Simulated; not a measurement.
Crystal: SrAs2Ru2.

```
CELL_PARAMETERS angstrom
-2.08740 2.08740 5.70048
2.08740 -2.08740 5.70048
2.08740 2.08740 -5.70048
ATOMIC_POSITIONS crystal
Ru 0.75000 0.25000 0.50000
Ru 0.25000 0.75000 0.50000
Sr 0.00000 0.00000 0.00000
As 0.35678 0.35678 0.00000
As 0.64322 0.64322 0.00000
```

The cell is a database's computed one.

| Property | Result |
| --- | --- |
| Program | unnamed code |
| Task | relaxation of cell and atoms |
| Functional | BLYP |
| Potentials or basis | built-in PAW |
| Cutoff | 420 eV (not typed: the program's choice for these potentials) |
| k mesh | 9 × 9 × 9 |
| Occupations | fermi-dirac, width 0.05 eV |
| Spin | no spin polarisation |

At the start: volume 19.87 Å³/atom.

Problem. How do energy, volume and symmetry change on relaxing?

Solution. It ends after 6 steps and the volume is 21.46 Å³/atom (+8.0 %); space group I4/mmm (No. 139, to 0.05 Å).

The path:
| step | energy change (eV) | largest force (eV/Å) | volume (Å³) |
| --- | --- | --- | --- |
| 1 | 0.0000 | 0.7178 | 99.35 |
| 2 | -0.1514 | 0.2620 | 110.15 |
| 3 | -0.1794 | 0.0058 | 107.43 |
| 4 | -0.1803 | 0.0032 | 107.18 |
| 5 | -0.1804 | 0.0082 | 107.30 |
| 6 | -0.1821 | 0.0085 | 107.30 |

Final structure:
```
CELL_PARAMETERS angstrom
-2.13291 2.13291 5.89628
2.13291 -2.13291 5.89628
2.13291 2.13291 -5.89628
ATOMIC_POSITIONS crystal
Ru 0.75000 0.25000 0.50000
Ru 0.25000 0.75000 0.50000
Sr 0.00000 0.00000 0.00000
As 0.35576 0.35576 0.00000
As 0.64424 0.64424 0.00000
```

Caveat: the plane-wave basis is chosen anew once the cell has moved, so the energies of steps on either side of that aren't comparable; the PAW data sets come from PBE, with cores solved anew for the run's functional, which leaves a small shift of forces and pressure.

The BLYP cell relaxation behind this (5 atoms in its input) took 21 s on 2 threads of Intel Xeon 6975P-C (Granite Rapids), with a peak memory of 0.64 GiB. Command: `dft run input.yaml --threads 2 --pin off --max-ram 5632MiB --backend cpu --events-out ev --progress --plain --runs-dir out`. The host was shared, so the time is rough. The program was a development build.
